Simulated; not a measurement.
Level of theory: DFT PBE, scalar-relativistic, plane waves, PAW. All cells share a 420 eV cutoff and Γ-centred k meshes spaced at most about 0.3 Å⁻¹ (about 0.25 or finer for metals, 2π included). No spin polarisation in the final relaxations.

These are static total energies at zero pressure.

Compare these two cells of MgZn₂O₃, each relaxed at this level.

A.

```
Mg Zn O
1.0
     3.04791    0.00000    0.00000
    -1.52395    2.63957    0.00000
     0.00000    0.00000    7.43802
Mg Zn O
1 2 3
Cartesian
  0.0000 0.0000 0.0000
  0.0000 1.7597 4.9733
  1.5240 0.8799 2.4647
  0.0000 1.7597 1.1941
  1.5240 0.8799 6.2439
  0.0000 0.0000 3.7190
```

B.

```
Mg Zn O
1.0
     4.49801    0.00000    0.00000
     0.00000    4.49801    0.00000
     0.00000    0.00000    3.80953
Mg Zn O
1 2 3
Direct
  0.00000 0.00000 0.50000
  0.50000 0.00000 0.00000
  0.00000 0.50000 0.00000
  0.50000 0.00000 0.50000
  0.00000 0.50000 0.50000
  0.00000 0.00000 0.00000
```

Problem. Which would you expect to be lower, and how large is the difference?

Solution. A is lower, by 280 meV/atom. A has Mg and Zn ordered on rock salt sites, space group P-3m1 (No. 164), 10.0 Å³/atom and a gap of 1.74 eV on its mesh; B has space group P4/mmm (No. 123), 12.8 Å³/atom and no gap. Counting O atoms around Mg and Zn (those within 1.25 times the shortest such distance or 1.15 times the sum of covalent radii, 1.27 where that leaves under three; a plus sign parts nearer from farther groups), A has Mg 6, Zn 6 and B has Mg 2+4, Zn 2+2. The denser one is the lower, and pressure would at first widen the difference. In A, around Mg lie 6 O at 2.13 Å; Zn is surrounded by 6 O at 2.16–2.17 Å; O on a site of symmetry 3m has 3 Mg at 2.13 Å and 3 Zn at 2.17 Å; 1 more site not described. In B, Mg is surrounded by 2 O at 1.90 Å and 4 O at 2.25 Å; around Zn lie 2 O at 1.90 Å and 2 O at 2.25 Å; O on a site of symmetry mmm is surrounded by 2 Zn at 1.90 Å and 2 Mg at 2.25 Å; 1 more site not described. Origin: A is a Materials Project cell, relaxed; B was invented.

Kohn–Sham gaps at this level usually fall short of measured ones. The zero gap of P4/mmm may come from the functional, which often closes small gaps. A magnetic state wasn't ruled out in cells without spin, among them P4/mmm. With atoms moved at random, P-3m1 came back. Other cells relaxed within their symmetry can be saddle points.

The preference for A fits largely ionic bonding between closed-shell ions. Mg²⁺ and Zn²⁺ are close in size, so both fit the rock salt sites with little strain, as the similar Mg–O and Zn–O distances of 2.13 and 2.16–2.17 Å show. In B each cation has two short contacts at 1.90 Å, while those at 2.25 Å are stretched and weak. Zinc is thus left nearly two-coordinate within a planar arrangement, for which its filled d shell offers no ligand-field compensation. The poorer Madelung stabilisation of such an open framework probably accounts for most of the 280 meV/atom. It may also raise the O 2p states towards the Zn 4s-derived band, which would favour gap closure.

The ordering doesn't make A the ground state. Zinc oxide prefers tetrahedral coordination at ambient pressure, whereas magnesium oxide prefers rock salt, so at this zinc-rich composition a wurtzite-derived ordering or separation into the two binary oxides could well lie lower.

Timing: of two of the runs behind this (PBE cell relaxation; inputs of 6 atoms), the shorter needed 51 s of wall time and the longer 53 s, on one thread of AMD EPYC 7R43 (Zen 3). Launch command: `dft run input.yaml --threads 1 --pin off --max-ram 2560MiB --backend cpu --events-out ev --progress --plain --runs-dir out`. The hosts were shared, and the program was a development build.
